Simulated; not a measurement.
**Orbital-resolved density of states of AgI**

```
CELL_PARAMETERS angstrom
0.00000 3.03350 3.03350
3.03350 0.00000 3.03350
3.03350 3.03350 0.00000
ATOMIC_POSITIONS crystal
Ag 0.00000 0.00000 0.00000
I 0.50000 0.50000 0.50000
```

Atoms are numbered in the order listed.

The cell is COD entry 1509386, as deposited and not checked against the literature; nothing was relaxed.

No spin–orbit coupling, which matters for the heavy atoms here.

Method: DFT, PBE, all-electron LAPW, scalar-relativistic.

Sampling and basis: a Γ-centred 8×8×8 k mesh, Fermi–Dirac smearing of 0.01 eV, basis error target 0.25 meV/atom, no spin polarisation.

States per eV for one atom of each kind, in 0.4 eV bins named by their centres, from the valence-band top, projected on a minimal set of Löwdin-orthogonalised atomic shells; orbitals are real harmonics on the Cartesian axes, equal curves share a column, and empty bins are left out, as is all above 5.7 eV, near the top of the computed bands.

Ag1 4d:

```
# E all dz2=dx2-y2 dxz=dyz=dxy
-12.8 0.01 0.00 0.00
-12.4 0.08 0.04 0.00
-5.2 0.03 0.00 0.01
-4.8 0.50 0.10 0.10
-4.4 0.92 0.31 0.10
-4.0 4.29 1.58 0.38
-3.6 2.48 0.53 0.47
-3.2 9.42 0.76 2.63
-2.8 3.04 0.23 0.86
-2.4 1.37 0.30 0.26
-2.0 0.64 0.20 0.08
-1.6 0.64 0.23 0.06
-1.2 0.51 0.22 0.03
-0.8 0.46 0.21 0.01
-0.4 0.43 0.21 0.01
0.0 0.06 0.03 0.00
2.4 0.01 0.00 0.00
2.8 0.01 0.01 0.00
3.2 0.02 0.01 0.00
3.6 0.01 0.00 0.00
```

I2 5p:

```
# E all pz=px=py
-12.4 0.01 0.00
-5.2 0.11 0.04
-4.8 1.12 0.37
-4.4 1.48 0.49
-4.0 2.48 0.83
-3.6 0.67 0.22
-3.2 0.17 0.06
-2.8 0.57 0.19
-2.4 0.96 0.32
-2.0 0.96 0.32
-1.6 1.38 0.46
-1.2 1.30 0.43
-0.8 1.11 0.37
-0.4 1.05 0.35
0.0 0.15 0.05
1.2 0.01 0.00
1.6 0.03 0.01
2.0 0.06 0.02
2.4 0.10 0.03
2.8 0.19 0.06
3.2 0.25 0.08
3.6 0.24 0.08
4.0 0.02 0.01
4.4 0.02 0.01
4.8 0.06 0.02
5.2 0.06 0.02
```

Ag1 5s:

```
# E all
-13.2 0.01
-12.8 0.17
-12.4 0.09
-5.2 0.04
-4.8 0.31
-4.4 0.23
-4.0 0.04
-3.6 0.01
-3.2 0.01
-2.8 0.20
-2.4 0.17
-2.0 0.07
-1.6 0.06
-1.2 0.04
-0.8 0.02
-0.4 0.01
0.8 0.02
1.2 0.11
1.6 0.17
2.0 0.24
2.4 0.33
2.8 0.51
3.2 0.60
3.6 0.57
4.0 0.05
4.4 0.04
4.8 0.12
5.2 0.11
```

I2 5s:

```
# E all
-13.2 0.04
-12.8 1.04
-12.4 3.54
-4.8 0.01
-4.4 0.01
-4.0 0.02
-3.6 0.01
-3.2 0.02
-2.8 0.03
-2.4 0.06
-2.0 0.02
-1.6 0.01
-1.2 0.01
-0.8 0.01
1.6 0.01
2.0 0.01
2.4 0.02
2.8 0.03
3.2 0.04
3.6 0.03
```

Time and hardware: the run behind this (2 atoms in its input) took 23 s on one thread (processor not recorded). The program was a development build.
